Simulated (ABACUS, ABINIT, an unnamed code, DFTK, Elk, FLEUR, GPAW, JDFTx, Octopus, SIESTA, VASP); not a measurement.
One calculation of MgSe, 12 ways

```xyz
2
Lattice="0.0000 2.7255 2.7255 2.7255 0.0000 2.7255 2.7255 2.7255 0.0000" Properties=species:S:1:pos:R:3 pbc="T T T"
Se    2.7255    2.7255    2.7255
Mg    0.0000    0.0000    0.0000
```

Alike in all runs: task single point; functional PBE; k mesh 8 × 8 × 8; occupations fermi-dirac, width 0.05 eV; no spin polarisation; no spin-orbit coupling. Pressure is positive in compression and, in plane waves, holds the error of the finite cutoff, which the unnamed code's Pulay term estimates and takes out.

```json
{"program and potentials": "SIESTA, files PseudoDojo sr-pbe-0.4.1-standard, DZP (energy shift 0.003 Ry; two zetas on semicore shells)", "plane-wave cutoff (eV)": "-", "notes": "atomic basis; 13 valence electrons an atom on average", "band gap (eV)": "1.92", "pressure (GPa)": "4.05"}
{"program and potentials": "DFTK, PseudoDojo SR PBE 0.4.1 standard (PBE)", "plane-wave cutoff (eV)": "1170", "notes": "13 valence electrons an atom on average", "band gap (eV)": "1.82", "pressure (GPa)": "2.09"}
{"program and potentials": "unnamed code, all-electron LAPW, scalar-relativistic", "plane-wave cutoff (eV)": "-", "notes": "-", "band gap (eV)": "1.82", "pressure (GPa)": "2.03"}
{"program and potentials": "VASP, PBE PAW files Mg, Se, 520 eV", "plane-wave cutoff (eV)": "520", "notes": "4 valence electrons an atom on average", "band gap (eV)": "1.80", "pressure (GPa)": "1.91"}
{"program and potentials": "ABINIT, JTH PAW PBE v2.0", "plane-wave cutoff (eV)": "517", "notes": "8 valence electrons an atom on average", "band gap (eV)": "1.80", "pressure (GPa)": "1.88"}
{"program and potentials": "unnamed code, unnamed-code PAW (earlier soft set)", "plane-wave cutoff (eV)": "420", "notes": "13 valence electrons an atom on average", "band gap (eV)": "1.82", "pressure (GPa)": "2.03"}
{"program and potentials": "FLEUR, all-electron, FLAPW", "plane-wave cutoff (eV)": "-", "notes": "-", "band gap (eV)": "1.82", "pressure (GPa)": "-"}
{"program and potentials": "Octopus, pseudodojo_pbe (PseudoDojo 0.5, PBE)", "plane-wave cutoff (eV)": "-", "notes": "13 valence electrons an atom on average", "band gap (eV)": "1.81", "pressure (GPa)": "-"}
{"program and potentials": "JDFTx, PseudoDojo-SR-PBE-0.5-standard", "plane-wave cutoff (eV)": "1170", "notes": "13 valence electrons an atom on average", "band gap (eV)": "1.82", "pressure (GPa)": "2.10"}
{"program and potentials": "Elk, all-electron APW+lo, large basis", "plane-wave cutoff (eV)": "-", "notes": "-", "band gap (eV)": "1.82", "pressure (GPa)": "-"}
{"program and potentials": "ABACUS, PseudoDojo NC SR 0.4.1 PBE standard, plane waves", "plane-wave cutoff (eV)": "1184", "notes": "13 valence electrons an atom on average", "band gap (eV)": "1.82", "pressure (GPa)": "2.11"}
{"program and potentials": "GPAW, GPAW PAW data sets (gpaw-data 1.2.1)", "plane-wave cutoff (eV)": "800", "notes": "8 valence electrons an atom on average", "band gap (eV)": "1.82", "pressure (GPa)": "1.99"}
```

The band gap spans 1.80 (ABINIT, JTH PAW PBE v2.0) to 1.92 eV (SIESTA, files PseudoDojo sr-pbe-0.4.1-standard, DZP (energy shift 0.003 Ry; two zetas on semicore shells)), with all-electron results at 1.82. The pressure spans 1.88 (ABINIT, JTH PAW PBE v2.0) to 4.05 GPa (SIESTA, files PseudoDojo sr-pbe-0.4.1-standard, DZP (energy shift 0.003 Ry; two zetas on semicore shells)), with all-electron results at 2.03. The pressure on the cell as given of SIESTA, files PseudoDojo sr-pbe-0.4.1-standard, DZP (energy shift 0.003 Ry; two zetas on semicore shells) lies far from the others; the cause wasn't traced. Spin-orbit coupling, left out here, moves the band edges of heavy atoms. The gap is indirect and read on the mesh alone. Rows in atomic bases carry the error of their basis and grid, which can be large.

The functional is the same throughout but for its coding, so the spread measures potentials, basis and numerics; runs on potential files found faulty are left out.

Time and hardware (inputs of 2 atoms): PBE single point in the unnamed code (2 runs), 1.6 to 5.8 s each on one thread. The times give a sense of scale. The hosts were shared with other jobs. The unnamed code was a development build.
